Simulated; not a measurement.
SiO₂: gradients before and after relaxing the atoms

Start: a COD entry (perhaps calculated rather than measured).

```
CELL_PARAMETERS angstrom
7.09000 0.00000 0.00000
0.00000 7.22000 0.00000
0.00000 0.00000 7.30000
ATOMIC_POSITIONS crystal
Si 0.47500 0.47300 0.46800
Si 0.02500 0.52700 0.96800
Si 0.52500 0.97300 0.03200
Si 0.97500 0.02700 0.53200
Si 0.72800 0.74100 0.73400
Si 0.77200 0.25900 0.23400
Si 0.27200 0.24100 0.76600
Si 0.22800 0.75900 0.26600
O 0.60100 0.62500 0.59800
O 0.89900 0.37500 0.09800
O 0.39900 0.12500 0.90200
O 0.10100 0.87500 0.40200
O 0.09300 0.11500 0.68900
O 0.40700 0.88500 0.18900
O 0.90700 0.61500 0.81100
O 0.59300 0.38500 0.31100
O 0.10400 0.68500 0.09600
O 0.39600 0.31500 0.59600
O 0.89600 0.18500 0.40400
O 0.60400 0.81500 0.90400
O 0.69000 0.08000 0.12900
O 0.81000 0.92000 0.62900
O 0.31000 0.58000 0.37100
O 0.19000 0.42000 0.87100
```

Sites (sets of like atoms) are named by element and the number of their first atom in this list.

The numbers come from a DFT calculation (PBE, plane waves and PAW, scalar-relativistic, 420 eV cutoff, Γ-centred 3×3×3 k-points, Fermi–Dirac smearing 0.02 eV).

The largest force at the start is 3.4 eV/Å. Relaxing the ions at fixed cell moves them by 0.587 Å at most (atom 15, O) and 0.360 Å rms.

| site | atom | moved (Å) | first shell before | first shell after | V_zz before (10²¹ V/m²) | η before |
| --- | --- | --- | --- | --- | --- | --- |
| Si1 | 1 | 0.268 | 4 O at 1.55–1.70 Å | 4 O at 1.62–1.63 Å | 3.25 | 0.11 |
| Si5 | 5 | 0.193 | 4 O at 1.58–1.66 Å | 4 O at 1.62–1.63 Å | -1.49 | 0.70 |
| O9 | 9 | 0.380 | 2 Si at 1.58–1.70 Å, angle 172° | 2 Si at 1.62–1.63 Å, angle 151° | 10.80 | 0.03 |
| O13 | 13 | 0.587 | 2 Si at 1.55–1.66 Å, angle 152° | 2 Si at 1.62 Å, angle 151° | 9.27 | 0.15 |
| O17 | 17 | 0.238 | 2 Si at 1.58–1.61 Å, angle 153° | 2 Si at 1.62–1.63 Å, angle 151° | 9.37 | 0.06 |
| O21 | 21 | 0.350 | 2 Si at 1.57–1.61 Å, angle 151° | 2 Si at 1.62–1.63 Å, angle 151° | 9.12 | 0.23 |

**Question.** What are V_zz and η after the relaxation?

**Answer.** 

```tsv
site	atom	V_zz after	η after	change of V_zz
Si1	1	0.54	0.17	-2.71
Si5	5	0.39	0.89	–
O9	9	10.05	0.09	-0.75
O13	13	10.05	0.12	+0.78
O17	17	10.05	0.09	+0.68
O21	21	10.04	0.12	+0.92
```

The largest change of V_zz along a kept axis is on Si1, from 3.25 to 0.54. In per cent, |V_zz| changes by -83 on Si, -7 to +10 on O (all sites that start above 0.5, bar those whose gradient vanishes or changes sign or whose main axis turns by over 40°). On O13, Si1 V_xx and V_yy change places (or their axes turn by over 50°), so the two values of η hide a larger change. On Si5 the largest principal value lies along another axis in the second run, so the two V_zz can't be compared directly. Forces this large mark an entry whose positions are poorly determined or wrongly transcribed.

Before: The database positions are far from the calculated equilibrium, so these values describe the entry as written and may be far from the real compound's.
After: The database positions were far from equilibrium, so the relaxed structure may not be the compound's real one.

Of two timed runs behind this (inputs of 24 atoms), the shorter took 21 s of wall time and the longer 2.5 min, on one thread of Intel Xeon 6975P-C (Granite Rapids). Launch command: `dft run input.yaml --threads 1 --pin off --max-ram 3072MiB --backend cpu --events-out ev --progress --plain --runs-dir out`. The hosts were shared, and the program was a development build.
